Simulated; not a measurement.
# La3ZrGa5O14, one structure, two calculations

Cell: a Materials Project structure (computed, not necessarily an observed phase), taken as it stands.

Space group P321 (No. 150); a = 8.3557, c = 5.2173 Å, γ = 120.00°.

| site | Wyckoff | site symmetry | x | y | z |
| --- | --- | --- | --- | --- | --- |
| La | 3e | .2. | 0.5735 | 0.0000 | 0.0000 |
| Zr | 1a | 32. | 0.0000 | 0.0000 | 0.0000 |
| Ga5 | 2d | 3.. | 0.3333 | 0.6667 | 0.5302 |
| Ga7 | 3f | .2. | 0.2457 | 0.0000 | 0.5000 |
| O10 | 6g | 1 | 0.1497 | 0.2297 | 0.2454 |
| O16 | 2d | 3.. | 0.3333 | 0.6667 | 0.1810 |
| O18 | 6g | 1 | 0.4585 | 0.1465 | 0.3008 |

One atom of each set is listed.

First run. The numbers come from a DFT calculation (PBE, plane waves and PAW, scalar-relativistic, 420 eV cutoff, Γ-centred 3×3×4 k-points, Fermi–Dirac smearing 0.02 eV).

```csv
site,V_zz (10²¹ V/m²),η
La,-8.19,0.34
Zr,-6.12,0.00
Ga5,-6.02,0.00
Ga7,-4.73,0.41
O10,6.22,0.25
O16,6.67,0.00
O18,5.04,0.97
```

Second run. The same atoms and settings, except that the functional is r2SCAN and the cutoff is 500 eV.

Q: What does the second run give?

A: 

```csv
site,V_zz,η,change of V_zz
La,-8.52,0.36,-0.33
Zr,-6.05,0.00,+0.07
Ga5,-6.30,0.00,-0.28
Ga7,-4.95,0.37,-0.22
O10,6.07,0.25,-0.15
O16,6.66,0.00,-0.01
O18,4.88,0.99,-0.16
```

The largest change of V_zz is on La, from -8.19 to -8.52. In per cent, |V_zz| changes by +4 on La, -1 on Zr, +5 on Ga, -3 to 0 on O (all sites that start above 0.5).

Without spin–orbit coupling (the program notes it for La and Zr) the gradients can shift by some per cent, and by up to a factor of two, as the program warns.
For the second run: At this cell the principal stresses reach 5 GPa in size with r2SCAN, which can matter for small gradients. The largest force is 0.4 eV/Å, so the atoms aren't at the calculated equilibrium and relaxing them would move these values.

Time and hardware: of two timed runs behind this (inputs of 23 atoms), the shorter needed 76 s of wall time and the longer 2.4 min, on one thread of Arm Neoverse V1. Launch command: `dft run input.yaml --threads 1 --pin off --max-ram 2560MiB --backend cpu --events-out ev --progress --plain --runs-dir out`. The hosts were shared with other jobs. The program was a development build.
